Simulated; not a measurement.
# W2C (010): surface energy and levels, part 2 of 2

This session takes W2C and sets out to cut the (010) surface, relax it and get its surface energy and levels.

DFT PBE, scalar-relativistic, plane waves, PAW.

## 4. Relaxing the (010) slab

File input.yaml:

```yaml
crystal:
  lattice:
    - [4.7465734074, 0.0, 0.0]
    - [0.0, 5.2274828754, 0.0]
    - [0.0, 0.0, 21.1055243223]
  atoms:
    - { symbol: C, position: [0.5, 0.75, 0.3553571987] }
    - { symbol: W, position: [0.7554717509, 0.081036378, 0.3558230872] }
    - { symbol: W, position: [0.2445282491, 0.418963622, 0.3558230872] }
    - { symbol: W, position: [0.2554717509, 0.918963622, 0.4289762704] }
    - { symbol: W, position: [0.7445282491, 0.581036378, 0.4289762704] }
    - { symbol: C, position: [0.0, 0.25, 0.4294421589] }
    - { symbol: C, position: [0.0, 0.75, 0.4997670557] }
    - { symbol: W, position: [0.2554717509, 0.418963622, 0.5002329443] }
    - { symbol: W, position: [0.7445282491, 0.081036378, 0.5002329443] }
    - { symbol: W, position: [0.7554717509, 0.581036378, 0.5733861275] }
    - { symbol: W, position: [0.2445282491, 0.918963622, 0.5733861275] }
    - { symbol: C, position: [0.5, 0.25, 0.573852016] }
    - { symbol: C, position: [0.5, 0.75, 0.6441769128] }
    - { symbol: W, position: [0.7554717509, 0.081036378, 0.6446428013] }
    - { symbol: W, position: [0.2445282491, 0.418963622, 0.6446428013] }
basis:
  ecutwfc: 420
kpoints:
  mp_grid: { grid: [7, 7, 1] }
hamiltonian:
  xc: pbe
scf:
  occupations: { method: gaussian, width: 0.1 }
output:
  forces: true
  eigenvalues: true
  write_density: true
  write_potential: true
  elf: true
  volumetric_format: npy
relax:
  adjacent_minimum: "off"
  f_tol: 0.02
  max_steps: 60
efield:
  axis: 3
  dipole_correction: true
```

Run with:

```
$ dft run input.yaml --threads 2 --pin off --max-ram 5120MiB --backend cpu --events-out ev --progress --plain --runs-dir out
```

The log of the run:

```text
Warning: RAYON_NUM_THREADS=2 ignored (pool sized by the plan → 2); use --threads N
Engine: dft, aarch64-unknown-linux-gnu
Pseudopotentials: kind: paw
Pseudopotential: C, paw, valence charge 4, recommended cutoff 420 eV (normal), C.paw
Pseudopotential: W, paw, valence charge 14, recommended cutoff 420 eV (normal), W.paw
Functional definition: PBE
  parameter kappa = 0.804
  parameter beta = 0.06672455060314922
  exchange = pbe_x(kappa = kappa, mu = beta*pi^2/3)
  correlation = pbe_c(beta = beta)
Crystal: 15 atoms, lattice volume = 523.684 Å³
Basis set: ecut = 420 eV, 10241 PW (Γ), exchange–correlation on 64×72×288 points (8 copies of the dense FFT grid, shifted against one another)
Bands: 96, of which v1, the nominal top of the filled ones, is band 80 counted from 1 (79 counted from 0)
Symmetry: 2 space group operations
Space group: P2 (ITA 3), of the structure as read, at distance tolerance 8.1e-5 Å
k-points: 25 of 49
Non-local potential: C, projectors of the file, l = 0: 2, l = 1: 2, l = 2: 1
Non-local potential: W, projectors of the file, l = 0: 3, l = 1: 2, l = 2: 2, l = 3: 1
PAW form: soft (Blöchl's): semilocal exchange-correlation on the pseudo side does not see the compensation charge
PAW one-centre angular grid: C, 110 points (default); XC on 64 Gauss nodes
PAW one-centre angular grid: W, 590 points (default); XC on 64 Gauss nodes
Initial density: superposition of atomic densities (neutral atoms: chi_scale 0, normalization atom), corrected by the library's trained network
Initial wavefunctions: pseudopotential atomic-orbital guess
Functional: x = pbe(κ = 0.804, μ = 0.2195149727645171), c = pbe(β = 0.06672455060314922)
SCF iter   1: F=—  HF=-105091.506956 eV  |F-HF|=—  |Δ(HF+E_count)|=         —  Δρ=5.67e-3  dr2=2.72e-1  ethr=1.77e-3  p=-0.011 e·Å  D=-3.67e-3 V/Å  ΔV_dip=0.08 eV  dr2_dipole=5.60e-6  V_vac-E_F(+/−)=4.59/4.51 eV  ⟨swp⟩=9.1  Hψ=11824  notcnv=0
efield: sawtooth ramp at fractional position 0.9500 (placed from the atoms, in the widest stretch of the axis that holds none; the zero of the levels goes with the place), width 0.1000; the density the first Hamiltonian is built on has a dipole p = -0.011 e·Å; the dipole correction subtracts the counter field D = -3.67e-3 V/Å, which shifts the + side's vacuum level by +0.08 eV against the − side's; the planar-averaged density in the ramp window peaks in size at 2.3e-5 e/Å³
preconditioner: auto → LDOS  [metal: Δε(μ)=0.014 eV  Ē_g=5.850 eV  σ=0.100 eV  W_gap=0.08  n_scr=102 (ndim 8)  ℏωp=14.5 eV  f_vac=0.541  D(μ)=12.32/eV (n_scr^D=84)  β→1.0]
SCF iter   2: F=—  HF=-105091.501289 eV  |F-HF|=—  |Δ(HF+E_count)|=   5.67e-3  Δρ=3.18e-3  dr2=8.53e-2  ethr=1.70e-4  p=-0.012 e·Å  D=-4.03e-3 V/Å  ΔV_dip=0.09 eV  dr2_dipole=1.20e-3  V_vac-E_F(+/−)=4.52/4.44 eV  ⟨swp⟩=2.0  Hψ=4003  notcnv=0  defer=160
SCF iter   3: F=—  HF=-105091.491165 eV  |F-HF|=—  |Δ(HF+E_count)|=   1.01e-2  Δρ=9.94e-4  dr2=1.24e-2  ethr=5.33e-5  p=-0.007 e·Å  D=-2.26e-3 V/Å  ΔV_dip=0.05 eV  dr2_dipole=1.10e-3  V_vac-E_F(+/−)=4.50/4.45 eV  ⟨swp⟩=2.3  Hψ=3254  notcnv=0  defer=160
SCF iter   4: F=—  HF=-105091.490019 eV  |F-HF|=—  |Δ(HF+E_count)|=   1.15e-3  Δρ=2.65e-4  dr2=7.35e-4  ethr=7.77e-6  p=-0.006 e·Å  D=-1.97e-3 V/Å  ΔV_dip=0.04 eV  dr2_dipole=4.28e-6  V_vac-E_F(+/−)=4.49/4.45 eV  ⟨swp⟩=2.5  Hψ=3075  notcnv=0  defer=160
SCF iter   5: F=—  HF=-105091.490466 eV  |F-HF|=—  |Δ(HF+E_count)|=   4.47e-4  Δρ=9.34e-5  dr2=7.63e-5  ethr=4.59e-7  p=-0.005 e·Å  D=-1.63e-3 V/Å  ΔV_dip=0.03 eV  dr2_dipole=1.70e-6  V_vac-E_F(+/−)=4.48/4.45 eV  ⟨swp⟩=3.6  Hψ=4864  notcnv=0  defer=26
SCF iter   6: F=—  HF=-105091.490497 eV  |F-HF|=—  |Δ(HF+E_count)|=   3.03e-5  Δρ=3.75e-5  dr2=2.36e-5  ethr=6.25e-9  p=-0.004 e·Å  D=-1.49e-3 V/Å  ΔV_dip=0.03 eV  dr2_dipole=2.81e-6  V_vac-E_F(+/−)=4.48/4.45 eV  ⟨swp⟩=24.2  Hψ=29483  notcnv=0
iter 7 did not close the SCF: its close was put off until two iterations running show no level that it waits for move by more than its bar (scf_convergence_deferred on its scf_iter line)
SCF iter   7: F=-105091.490495 eV  HF=-105091.490499 eV  |F-HF|=4.09e-6  |Δ(HF+E_count)|=   2.62e-6  Δρ=1.54e-5  dr2=4.77e-6  ethr=6.25e-9  p=-0.004 e·Å  D=-1.43e-3 V/Å  ΔV_dip=0.03 eV  dr2_dipole=9.30e-7  V_vac-E_F(+/−)=4.48/4.45 eV  ⟨swp⟩=16.1  Hψ=23211  notcnv=0
SCF iter   8: F=-105091.490499 eV  HF=-105091.490500 eV  |F-HF|=4.21e-7  |Δ(HF+E_count)|=   5.68e-7  Δρ=5.07e-6  dr2=5.22e-7  ethr=2.98e-9  p=-0.004 e·Å  D=-1.40e-3 V/Å  ΔV_dip=0.03 eV  dr2_dipole=8.46e-8  V_vac-E_F(+/−)=4.48/4.45 eV  ⟨swp⟩=11.6  Hψ=21135  notcnv=0
SCF 1 converged in 8 iterations: F = -105091.490499 eV  dr2 = 5.22e-7
relax step   1: F+E_penalty+E_count = -105091.49049941 eV  Δ(F+E_penalty+E_count) = +0.000e0 eV  max|allowed force component| = 2.423e0 eV/Å  Δτ_max = 0.0000 Å  (8 SCF iters, dr2 threshold 1.00e-5 eV, accepted)
[... from here on, the SCF cycles and remarks between the steps are left out ...]
relax step   2: F+E_penalty+E_count = -105093.01790142 eV  Δ(F+E_penalty+E_count) = -1.527e0 eV  max|allowed force component| = 9.778e-1 eV/Å  Δτ_max = 0.1984 Å  (6 SCF iters, dr2 threshold 1.00e-4 eV, accepted)
relax step   3: F+E_penalty+E_count = -105093.20643588 eV  Δ(F+E_penalty+E_count) = -1.885e-1 eV  max|allowed force component| = 1.253e0 eV/Å  Δτ_max = 0.1597 Å  (6 SCF iters, dr2 threshold 5.98e-5 eV, accepted)
relax step   4: F+E_penalty+E_count = -105093.17338911 eV  Δ(F+E_penalty+E_count) = +3.305e-2 eV  max|allowed force component| = 1.080e0 eV/Å  Δτ_max = 0.0963 Å  (6 SCF iters, dr2 threshold 1.00e-4 eV, rejected (line search))
relax step   5: F+E_penalty+E_count = -105093.37127580 eV  Δ(F+E_penalty+E_count) = -1.648e-1 eV  max|allowed force component| = 2.556e-1 eV/Å  Δτ_max = 0.0476 Å  (8 SCF iters, accepted)
relax step   6: F+E_penalty+E_count = -105093.39941051 eV  Δ(F+E_penalty+E_count) = -2.813e-2 eV  max|allowed force component| = 7.331e-2 eV/Å  Δτ_max = 0.0331 Å  (6 SCF iters, dr2 threshold 4.08e-6 eV, accepted)
relax step   7: F+E_penalty+E_count = -105093.39994012 eV  Δ(F+E_penalty+E_count) = -5.296e-4 eV  max|allowed force component| = 3.874e-2 eV/Å  Δτ_max = 0.0138 Å  (7 SCF iters, accepted)
relax step   8: F+E_penalty+E_count = -105093.40053788 eV  Δ(F+E_penalty+E_count) = -5.978e-4 eV  max|allowed force component| = 4.441e-3 eV/Å  Δτ_max = 0.0061 Å  (6 SCF iters, accepted)
WARN: The output density's exchange-correlation potential varies sharply where the density is thin. Do not read a vacuum level from v_tot or v_xc, or from such a field of the output density. On a cell that repeats whose density bears no net charge and no dipole along the vacuum's axis use v_es (v_loc + v_h of the components); under efield.dipole_correction with no amplitude use v_es + v_field, which holds any external_charges[].barrier, or the levels of the report's work_function block, which leave it out; under a non-zero efield.amplitude the vacuum is tilted and has no level; on a cell that repeats and bears such a dipole with no correction it is tilted too, and efield.dipole_correction with no amplitude gives each side of its ramp a level where efield: is served; in a cell that repeats whose density bears a net charge (total_charge, or a fill off its count) it is curved and has none; of a slab under crystal.periodic whose density bears no net charge use v_es, which has a level on each side, short of where the two are joined; of another it falls or rises all the way out and has none; of a slab beside external_charges read slab_vacuum_level instead, which it has where they leave it neutral. The grid or the basis barely resolves most such structure, and the values can differ between equally converged runs; as a rule a tighter scf.convergence.dr2_threshold does not remove it. Where the density itself ripples (under the LDA too) a higher basis.ecutwfc lessens it. The files hold the spikes' plane waves up to the density's cutoff. Files: v_tot_of_output_density and the like, and their columns of v_z.tsv (output.write_potential); v_xc_of_output_density and the like, and their columns of v_comp_z.tsv (output.write_potential_components). Measured: with its Gaussian average of σ = 0.25 Å subtracted twice, the exchange-correlation potential is over 0.1 eV at 175 of the grid points where the equally averaged density (valence and model cores) is under 1e-3 e/Å³, and 0.299 eV at the most among them, at an averaged density of 4.8e-8 e/Å³. The input density's (outcome.potential() and, of a run that writes arrays, v_tot and v_xc) is over 0.1 eV, so measured, at 4 points of its own thin density, 0.103 eV at the most. See output.write_potential in the manual, Limitations
SCF converged after 6 iterations
Free energy (F): -105093.400538 eV
Harris-Foulkes:  -105093.400538 eV  (|F-HF|=1.78e-9)
Internal energy: -105093.347154 eV  (E = F + TS)
E sigma→0 (E₀):  -105093.373846 eV
Entropy (-TS):   -0.053384 eV (-3.559 meV/atom)
Fermi energy:    4.812585 eV
Dipole field:    D = 0.012659 V/Å  (p = 0.036636 e·Å, saw-weighted, corrected)
Work function:   Φ+ = 4.3344 eV   Φ− = 4.6016 eV
Levels:          The Fermi level and band energies are counted from a zero that moves with the ramp; work functions are not
--- Per-component energies (eV) ---
  E_band       = -3394.630826
  E_kinetic    = 4940.280895
  E_local      = -146678.731549  (includes V_loc(G=0)·N_el)
  E_nonlocal   = 142.403971
  E_hartree    = 71080.020654
  E_xc         = -2903.030246
  E_vxc        = -2676.630368  (∫ρ·V_xc dr)
  E_paw        = -86119.910247  (= ΣΔE_a)
  E_vpaw       = -1281.952398  (= ΣTr[D̂ρ^β])
  E_aug_tail   = -0.000583  (compensation charges beyond the density's cutoff)
  E_efield     = 0.000232  (sawtooth field / dipole correction)
  E_vefield    = -0.027027  (∫n·V_field dr)
  E_ewald      = 54445.619719
  E_smearing   = -0.053384  (= −TS)
  E_closure    = -0.000000  (closes the sum)
  Σ components = -105093.400538   (vs F -105093.400538, Δ=0.00e0)
--- Forces (eV/Å), atoms counted from 1 ---
  atom   1  C      0.00000000    -0.00000000     0.00350985
  atom   2  W      0.00169185    -0.00352400     0.00032833
  atom   3  W     -0.00169185     0.00352400     0.00032833
  atom   4  W      0.00039186     0.00314762     0.00003650
  atom   5  W     -0.00039186    -0.00314762     0.00003650
  atom   6  C      0.00000000    -0.00000000    -0.00001016
  atom   7  C      0.00000000     0.00000000    -0.00215627
  atom   8  W      0.00419358     0.00075608     0.00106695
  atom   9  W     -0.00419358    -0.00075608     0.00106695
  atom  10  W     -0.00417231    -0.00103692    -0.00147701
  atom  11  W      0.00417231     0.00103692    -0.00147701
  atom  12  C     -0.00000000     0.00000000     0.00444193
  atom  13  C      0.00000000    -0.00000000     0.00224638
  atom  14  W     -0.00281465    -0.00208265    -0.00396221
  atom  15  W      0.00281465     0.00208265    -0.00396221
  max |Σ_I F_I| component: 1.68e-5 eV/Å
--- Band table (eV; the first three rows and the last of 25) ---
  k-point 0: bands = ["-69.6476", "-69.6132", "-69.5351", "-69.5160", "-69.4241", "-69.3893", "-69.2357", "-69.1975", "-69.1975", "-69.1848", "-34.3822", "-34.2204", "-34.1600", "-34.0801", "-34.0759", "-34.0317", "-34.0059", "-33.9766", "-33.9119", "-33.8719", "-33.8601", "-33.8004", "-33.7569", "-33.7489", "-33.7027", "-33.6845", "-33.6446", "-33.6424", "-33.6138", "-33.5751", "-33.5512", "-33.5067", "-33.4605", "-33.4150", "-33.3385", "-33.3075", "-33.2574", "-33.1882", "-33.0954", "-33.0326", "-9.0966", "-7.8761", "-7.2750", "-6.1943", "-5.7556", "-2.8038", "-2.5324", "-2.1328", "-1.6239", "-1.3673", "-1.0697", "-0.7017", "-0.6837", "-0.5864", "-0.3807", "0.4023", "0.5408", "0.5995", "0.8233", "0.8653", "1.0203", "1.1998", "1.2237", "1.4056", "1.7232", "1.8697", "1.8863", "2.1311", "2.3096", "2.3618", "2.7688", "3.1805", "3.3780", "3.5624", "3.6515", "3.9496", "4.1393", "4.2108", "4.2830", "4.3464", "4.8500", "4.8916", "5.0592", "5.3251", "5.8413", "5.8474", "5.9952", "6.2197", "6.2562", "6.5745", "6.6557", "6.7811", "6.9906", "7.2789", "7.6232", "7.6349"]
[... 3 lines left out ...]
--- Relaxed structure (8 steps of the walk, 7 accepted, 0 SCFs on fresh bases) ---
  F+E_penalty+E_count = -105093.40053788 eV   max|allowed force component| = 4.441e-3 eV/Å
  atoms:
    - { symbol: C, position: [0.5, 0.7500000000000001, 0.34984265130750414] }
    - { symbol: W, position: [0.7029116373431231, 0.08144420717739168, 0.36297414253288407] }
    - { symbol: W, position: [0.2970883626568771, 0.4185557928226083, 0.36297414253288407] }
    - { symbol: W, position: [0.25702713080778267, 0.9212598574254304, 0.43033534500079573] }
    - { symbol: W, position: [0.7429728691922173, 0.5787401425745702, 0.43033534500079573] }
    - { symbol: C, position: [-3.2460131199229725e-34, 0.25000000000000006, 0.4257089371337658] }
    - { symbol: C, position: [-4.463268039894088e-34, 0.7500000000000001, 0.5018924786233362] }
    - { symbol: W, position: [0.2583981574251141, 0.41344895737951054, 0.4993756207344549] }
    - { symbol: W, position: [0.7416018425748859, 0.08655104262048952, 0.4993756207344549] }
    - { symbol: W, position: [0.7680571673996535, 0.5782011689476159, 0.5765524103818487] }
    - { symbol: W, position: [0.23194283260034654, 0.9217988310523846, 0.5765524103818487] }
    - { symbol: C, position: [0.5, 0.25000000000000006, 0.5751857301204851] }
    - { symbol: C, position: [0.5, 0.7500000000000001, 0.6492855448731222] }
    - { symbol: W, position: [0.7645367635705612, 0.053029582230405194, 0.6341637120709104] }
    - { symbol: W, position: [0.23546323642943867, 0.44697041776959484, 0.6341637120709104] }
```

It took 14 min on 2 threads of Arm Neoverse V1, shared host; peak memory 1.4 GiB.

The steps of the relaxation:

```
step  E - E(step 1) (eV/cell)  largest force component (eV/Å)
   1                   0.0000                          2.4227
   2                  -1.5274                          0.9778
   3                  -1.7159                          1.2532
   4                  -1.6829                          1.0801
   5                  -1.8808                          0.2556
   6                  -1.9089                          0.0733
   7                  -1.9094                          0.0387
   8                  -1.9100                          0.0044
```

Step 1 is the start. Step 4 was tried and not accepted.


Read from this run: work function 4.33 eV (top face), 4.60 eV (bottom face); dipole along +c 0.037 e·Å per cell.

Plane-averaged electrostatic potential energy of an electron across the slab, counted from the Fermi level:

(z (Å), V (eV)): (1.47, 4.60), (1.76, 4.60), (2.35, 4.60), (2.64, 4.60), (2.93, 4.60), (3.22, 4.60), (3.81, 4.60), (4.10, 4.59), (4.40, 4.58), (4.69, 4.57), (5.28, 4.46), (5.57, 4.30), (5.86, 3.99), (6.16, 3.35), (6.74, -0.89), (7.04, -6.72), (7.33, -12.36), (7.91, -12.62), (8.21, -10.69), (8.50, -11.46), (8.79, -14.59), (9.38, -13.50), (9.67, -10.56), (9.97, -10.76), (10.26, -13.87), (10.85, -13.52), (11.14, -9.27), (11.43, -7.99), (11.73, -11.45), (12.31, -16.14), (12.60, -14.60), (12.90, -13.71), (13.19, -14.15), (13.78, -11.72), (14.07, -5.71), (14.36, -0.31), (14.95, 3.29), (15.24, 3.83), (15.54, 4.09), (15.83, 4.21), (16.42, 4.30), (16.71, 4.32), (17.00, 4.33), (17.29, 4.33), (17.88, 4.33), (18.17, 4.33), (18.47, 4.33), (18.76, 4.33), (19.35, 4.33), (19.64, 4.33)

Density in a lattice plane of the grid's cell (edges 4.75 and 5.23 Å, at 0.426 of the third edge), which holds W and C.

Ten even steps from '0' (0.19 e/Å³) to '9' (5.26 e/Å³):
```
0026999973100000000000
0026998984100000000000
0025899962000000000000
0002455421000000000000
0000111100000001111000
0000000000000124554200
0000000000000268998420
0000000000001489899620
0000000000001379899620
0000000000000258997410
0000000000000123443210
1100000000000000111111
2211000000000000000112
3221000000000000000123
3321000000000000000123
3221000000000000000122
2211000000000000000112
1111111100000000000001
0012345421000000000000
0014799852000000000000
```
Columns run along the first of these edges and rows up along the second, over one cell in 22 and 20 even steps from the bottom left corner. Atoms in the plane (fractional): W at (0.26, 0.92), W at (0.74, 0.58), C at (1.00, 0.25).

ELF in the same plane.

Ten even steps from '0' (0.03) to '9' (0.75):
```
1269732697335665544332
2269722697324555544443
2258977996224544333444
4235788863233322222234
4322344322332223443223
4432222223332368987532
2444333444422588778852
2344445555423795227962
2233445566533796237962
3333345566643588888742
6654444566653357886434
9987544455653222333468
8999754444444322235899
2489864333333333468985
0279964333333333469972
3589864333333333468985
9998532223444444457999
9864333222356554445789
6434678753346665444456
2247988985346765443333
```
Columns run along the first of these edges and rows up along the second, over one cell in 22 and 20 even steps from the bottom left corner. Atoms in the plane (fractional): W at (0.26, 0.92), W at (0.74, 0.58), C at (1.00, 0.25).

Both are smooth fields of the valence electrons: close to the nuclei they are not physical.

The highest ELF values outside the cores: 0.88 beside C, off the lines to its neighbours, 0.7 Å from C; 0.77 in the shell around C, 0.7 Å from C; 0.74 outside the outer layer, 1.8 Å from W.

## 5. Surface energy and levels of (010)

The surface energy is (E_slab − N·E_bulk) / 2A, with N = 15 atoms and A = 24.81 Å².

|  | as cut | relaxed |
| --- | --- | --- |
| surface energy, mean of both faces | 3.86 J/m² | 3.24 J/m² |
| work function | 4.48 eV (top face), 4.45 eV (bottom face) | 4.33 eV (top face), 4.60 eV (bottom face) |
| dipole along +c (e·Å/cell) | -0.004 | 0.037 |

How the layers moved (bottom to top):

| plane | atoms | spacing to the next, as cut (Å) | relaxed (Å) | change (%) | rumpling (Å) |
| --- | --- | --- | --- | --- | --- |
| 1 | W2C | 1.550 | 1.482 | -4.4 | 0.277 |
| 2 | W2C | 1.497 | 1.507 | +0.7 | 0.098 |
| 3 | W2C | 1.550 | 1.602 | +3.3 | 0.053 |
| 4 | W2C | 1.497 | 1.332 | -11.0 | 0.029 |
| 5 | W2C |  |  |  | 0.319 |

## 6. Summary of results

This closing draws on all 2 parts.

| quantity | value |
| --- | --- |
| surface energy, (010), cut with W2C on top | 3.24 J/m² |
| work function, (010), cut with W2C on top | 4.33 eV (top face), 4.60 eV (bottom face) |

In words: On (010) the top spacing contracts by 11.0 %, and relaxation gains 0.619 J/m² a face. The top plane rumples by 0.32 Å. Inner planes relax by over 3 % too, so the slab is too thin to hold a bulk-like region. The runs treat W without spin-orbit coupling.
